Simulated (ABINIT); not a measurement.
Crystal: TiAs.

```
CELL_PARAMETERS angstrom
3.68019 0.00000 0.00000
-1.84009 3.18714 0.00000
0.00000 0.00000 6.02367
ATOMIC_POSITIONS crystal
As 0.33333 0.66667 0.25000
As 0.66667 0.33333 0.75000
Ti 0.00000 0.00000 0.00000
Ti 0.00000 0.00000 0.50000
```

The cell is a database's computed one.

| Quantity | Value |
| --- | --- |
| Program | ABINIT 10.8.3 (patched build) |
| Task | relaxation of cell and atoms |
| Functional | LDA |
| Potentials or basis | PseudoDojo NC SR LDA v0.4.1 standard |
| Cutoff | 1143 eV |
| k mesh | 6 × 6 × 4 |
| Occupations | fermi-dirac, width 0.05 eV |
| Spin | no spin polarisation |

At the start: pressure -6.9 GPa; volume 17.66 Å³/atom.

Q: Where does the relaxation end?

A: Over 9 steps the energy falls by 23.8 meV/atom and the volume is 16.65 Å³/atom (-5.7 %); space group P6_3/mmc (No. 194, to 0.05 Å).

The path:
```tsv
step	energy change (eV)	largest force (eV/Å)	pressure (GPa)	volume (Å³)
1	0.0000	0.0000	-6.86	70.65
2	-0.0528	0.0000	-4.49	69.18
3	-0.0894	0.0000	0.46	66.54
4	-0.0906	0.0000	0.11	66.69
5	-0.0937	0.0000	-0.42	66.88
6	-0.0949	0.0000	-0.33	66.77
7	-0.0951	0.0000	-0.08	66.63
8	-0.0952	0.0000	-0.01	66.60
9	-0.0952	0.0000	0.00	66.59
```

Final structure:
```yaml
crystal:
  lattice:
    - [3.57803, 0.00000, 0.00000]
    - [-1.78901, 3.09866, 0.00000]
    - [0.00000, 0.00000, 6.00644]
  atoms:
    - { symbol: As, position: [0.33333, 0.66667, 0.25000] }
    - { symbol: As, position: [0.66667, 0.33333, 0.75000] }
    - { symbol: Ti, position: [0.00000, 0.00000, 0.00000] }
    - { symbol: Ti, position: [0.00000, 0.00000, 0.50000] }
```

Run time: a run of the LDA cell relaxation behind this (4 atoms in its input) took 13 min of wall time on 4 MPI ranks of Arm Neoverse V1. Command: `mpirun --bind-to none -np 4 abinit run.abi > log 2>&1`. The host was shared with other jobs, which can slow a run.
